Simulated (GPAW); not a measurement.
**TaGe2: band structure with r2SCAN**

Crystal: TaGe2.

```
Ta Ge
1.0
     4.97482    0.00000    0.00000
    -2.48741    4.30832    0.00000
     0.00000    0.00000    6.74162
Ta Ge
3 6
Direct
  0.00000 0.50000 0.16667
  0.50000 0.50000 0.83333
  0.50000 0.00000 0.50000
  0.83621 0.67243 0.50000
  0.16379 0.83621 0.83333
  0.67243 0.83621 0.16667
  0.32757 0.16379 0.16667
  0.83621 0.16379 0.83333
  0.16379 0.32757 0.50000
```

The cell is a database's computed one.

```json
{
  "Program": "GPAW 26.7.0",
  "Task": "band structure",
  "Functional": "r2SCAN",
  "Potentials or basis": "GPAW PAW data sets (gpaw-data 1.2.1)",
  "Cutoff": "600 eV",
  "Basis": "pw",
  "k mesh": "4 × 4 × 3",
  "Occupations": "fermi-dirac, width 0.05 eV",
  "Spin": "no spin polarisation",
  "Maxiter": "150",
  "Band path": "GMKGALHA,LM,KH",
  "Band points": "100"
}
```

* Pressure: -0.1 GPa
* Largest force: 0.076 eV/Å
* Band gap along the path: none (metal or under the smearing width)

Forces in eV/Å, atoms in the order of the input:
```
Ta   0.000  0.000  0.000
Ta   0.000  0.000  0.000
Ta   0.000  0.000  0.000
Ge   0.000  0.076  0.000
Ge  -0.066  0.038  0.000
Ge   0.066  0.038  0.000
Ge  -0.066 -0.038  0.000
Ge   0.066 -0.038  0.000
Ge   0.000 -0.076  0.000
```

Stress tensor (GPa, compression positive):
```
-0.21  0.00  0.00
 0.00 -0.21  0.00
 0.00  0.00  0.03
```

Levels at the corners of the path, in eV from the Fermi level:
| point | band 29 | band 30 | band 31 | band 32 | band 33 | band 34 | band 35 | band 36 |
| --- | --- | --- | --- | --- | --- | --- | --- | --- |
| Γ | -2.54 | -2.45 | -2.45 | -1.90 | 0.96 | 2.51 | 2.79 | 2.79 |
| M | -1.24 | -0.60 | -0.09 | 0.05 | 0.74 | 0.86 | 1.25 | 1.88 |
| K | -1.67 | -1.67 | 0.44 | 0.57 | 0.57 | 1.60 | 1.60 | 2.11 |
| Γ | -2.54 | -2.45 | -2.45 | -1.90 | 0.96 | 2.51 | 2.79 | 2.79 |
| A | -2.26 | -2.26 | -2.12 | 1.07 | 1.07 | 2.13 | 2.13 | 3.09 |
| L | -2.15 | -2.10 | -0.84 | -0.51 | 1.24 | 1.60 | 2.03 | 2.04 |
| H | -0.92 | -0.92 | -0.18 | -0.18 | 0.88 | 1.94 | 2.01 | 2.01 |
| A | -2.26 | -2.26 | -2.12 | 1.07 | 1.07 | 2.13 | 2.13 | 3.09 |
| L | -2.15 | -2.10 | -0.84 | -0.51 | 1.24 | 1.60 | 2.03 | 2.04 |
| M | -1.24 | -0.60 | -0.09 | 0.05 | 0.74 | 0.86 | 1.25 | 1.88 |
| K | -1.67 | -1.67 | 0.44 | 0.57 | 0.57 | 1.60 | 1.60 | 2.11 |
| H | -0.92 | -0.92 | -0.18 | -0.18 | 0.88 | 1.94 | 2.01 | 2.01 |

Wall time 28 min on 1 thread of Arm Neoverse V1, on a shared host, peak memory 1.3 GiB.

Caveat: the k mesh is coarse (spacing up to 0.36 Å⁻¹), so the values aren't converged; the PAW data sets were made with another functional, which shifts forces and pressure a little; spin-orbit coupling is left out, which moves the levels of the heavy elements.
